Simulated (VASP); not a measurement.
Crystal: ZnGa2Se4.

```xyz
7
Lattice="-2.7807 2.7807 5.4766 2.7807 -2.7807 5.4766 2.7807 2.7807 -5.4766" Properties=species:S:1:pos:R:3 pbc="T T T"
Se    1.3108    1.4306    1.4479
Se    4.1308    1.3108   -1.4479
Se    1.4700    1.3501    6.9245
Se   -1.3501    1.4700    4.0288
Ga    0.0000    0.0000    0.0000
Ga    2.7807    0.0000    2.7383
Zn    0.0000    0.0000    5.4766
```

Measurements of this composition are mostly on another form, of space group No. 121.

```yaml
Program: VASP 6.6.1
Task: single point
Functional: PBE
Potentials_or_basis: VASP PAW PBE potentials, release 64 (Se, Ga_d, Zn)
Cutoff: 520 eV
k_mesh: 7 × 7 × 7
Occupations: fermi-dirac, width 0.05 eV
Spin: no spin polarisation
```

On this cell: pressure 2.4 GPa; largest force 0.261 eV/Å; band gap on the k mesh 1.53 eV, direct.

The same run follows on a disturbed copy (atoms moved at random, drawn with an rms of 0.05 Å):

```
Se Ga Zn
1.0
    -2.78074    2.78074    5.47661
     2.78074   -2.78074    5.47661
     2.78074    2.78074   -5.47661
Se Ga Zn
4 2 1
Direct
  0.39140 0.36537 0.48973
  0.10287 0.60764 0.96995
  0.86401 0.88193 0.49314
  0.63338 0.12472 0.02250
  0.99489 0.98708 0.98714
  0.25015 0.74889 0.49991
  0.50295 0.50314 0.99291
```

Question: What changes?

Answer: The energy moves by +9.7 meV/atom; pressure 2.5 GPa; largest force 0.872 eV/Å; band gap on the k mesh 1.49 eV, direct.

Forces in eV/Å, atoms in the order of the input:
```
Se  -0.391 -0.142  0.092
Se  -0.260  0.289 -0.502
Se   0.380  0.168  0.766
Se   0.179 -0.091 -0.079
Ga   0.449  0.035  0.185
Ga  -0.077 -0.139  0.116
Zn  -0.281 -0.120 -0.578
```

Stress tensor (GPa, compression positive):
```
 2.68  0.12  0.43
 0.12  2.29 -0.24
 0.43 -0.24  2.64
```

Caveats: an odd mesh through Γ misses points on the zone boundary, where band edges often lie.

Of two timed runs behind this (PBE single point; inputs of 7 atoms), the shorter took 6.4 min of wall time and the longer 18 min, on one MPI rank of Intel Xeon 6975P-C (Granite Rapids). Launch command: `mpirun -np 1 vasp_std > vasp.out`. The hosts were shared, so the times are rough.
